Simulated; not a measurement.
**YPt$_{3}$: how the free axis answers a strain**

YPt$_{3}$, Pm-3m, a = 4.062 Å. The structure is a COD entry; whether it is the stable form wasn't checked. The program: PBEsol, PAW, 420 eV, Γ-centred 14×14×14 mesh on 4 atoms, Gaussian smearing 0.10 eV; no spin polarisation. Series: uniaxial strain along a, with b, c and atoms relaxed; x is the strain in per cent. y is the change of c in per cent of 4.062 Å.

| x (%) | y (%) |
| --- | --- |
| -4.5 | ? |
| -3.0 | 1.16 |
| -1.5 | 0.56 |
| 0.0 | 0.00 |
| 1.5 | -0.48 |
| 3.0 | -0.95 |
| 4.5 | -1.37 |

Problem. Fit y = c1 x + c2 x² to the other rows, say what c1 measures, and predict the missing y.

Solution. Least squares on the rows shown. y = −0.3523 x + 0.01105 x². So −c1 = 0.352 is Poisson's ratio for this pair of axes. At x = -4.5 the fit asked for gives 1.81 %. The run gave 1.83 %, so the fit is 0.02 % too low, within twice the rms miss on the fitted rows (0.01 %).

Spin–orbit coupling is left out, which can shift energies with elements as heavy as these.

Wall times with 4 atoms in the input, where recorded: PBEsol single point, 12 s; PBEsol cell relaxation (6 runs), 2.5 to 3.1 min each. They ran on one thread of Arm Neoverse V2. Each time covers all that its run computed. The hosts were shared, and the program was a development build.
